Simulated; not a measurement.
Point defect: O interstitial in ZrO$_{2}$

Computed with DFT PBEsol, scalar-relativistic, plane waves, PAW. Settings: 420 eV cutoff, 2×2×2 k-mesh, shifted by half a step, Gaussian smearing of 0.01 eV, collinear spin in charge -1 alone.

Host crystal, relaxed:

```cif
data_structure
_symmetry_space_group_name_H-M 'P 1'
_symmetry_Int_Tables_number 1
_cell_length_a 5.1282
_cell_length_b 5.2113
_cell_length_c 5.2954
_cell_angle_alpha 90.000
_cell_angle_beta 99.616
_cell_angle_gamma 90.000
_cell_volume 139.53
loop_
_atom_site_label
_atom_site_type_symbol
_atom_site_fract_x
_atom_site_fract_y
_atom_site_fract_z
_atom_site_occupancy
Zr1 Zr 0.72281 0.95676 0.79061 1
Zr2 Zr 0.72281 0.54324 0.29061 1
Zr3 Zr 0.27719 0.45676 0.70939 1
Zr4 Zr 0.27719 0.04324 0.20939 1
O1 O 0.07003 0.16343 0.84124 1
O2 O 0.07003 0.33657 0.34124 1
O3 O 0.55139 0.25773 0.02034 1
O4 O 0.44861 0.75773 0.47966 1
O5 O 0.55139 0.24227 0.52034 1
O6 O 0.44861 0.74227 0.97966 1
O7 O 0.92997 0.66343 0.65876 1
O8 O 0.92997 0.83657 0.15876 1
```

Supercell of 24 atoms, rows in host cell vectors: 1 0 1; -1 1 0; -1 -1 0. Atoms relax at the host's cell from a start displaced at random by 0.06 Å near the defect, so other minima may exist. The cell is small, so energies carry finite-size errors of tenths of an eV. The host's Kohn–Sham gap is 3.59 eV. Atoms are taken from and returned to the elements' standard states. Charged cells are corrected for image charges with the computed static dielectric tensor (mean 20.5) and aligned with the host's potential at far atoms (alignment terms reach 1.06 eV; the program doubts the alignment in some charges, where it is up to 1.06 eV). No band-filling term is added, and the Fermi level counts from the host's valence band top.

Defect: O interstitial at (0.000, 0.000, 0.500) of the host cell.

**Question.** What is the formation energy of the neutral defect?

**Answer.** 1.69 eV.

**Question.** Does the neutral defect carry a moment, and how do its surroundings relax?

**Answer.** The neutral run had no spin polarisation, so a moment wasn't tested. The nearest neighbours before are 2 O at 1.98 Å, 2 O at 2.00 Å, 2 Zr at 2.27 Å; after relaxation the atoms near the site are 1 O at 1.46 Å; the largest move is 0.61 Å.

**Question.** Charges 0, -1, -2 were computed. Which is stable where in the gap?

**Answer.** Among the charges computed the stable one is 0 at the valence band top, changing to -2 at 1.25 eV. Other sites of the defect weren't tried. Levels between neighbouring charges: (0/-1) 1.56 eV, (-1/-2) 0.94 eV.

Time and hardware: 6 of the runs behind this (inputs of 2 to 25 atoms) needed 1.2 s to 1.7 min of wall time each (median 38 s), on 4 threads of Arm Neoverse V2 (where recorded). Of these: PBEsol single point (24 atoms), 2.7 s; PBEsol relaxation (3 runs, 25 atoms), 71 s to 1.7 min each. Launch command of the longest: `dft run input.yaml --threads 4 --pin off --max-ram 10240MiB --backend cpu --events-out ev --progress --plain --runs-dir out`. Each time covers all that its run computed. Some machines were shared, so the times are rough. The program was a development build.
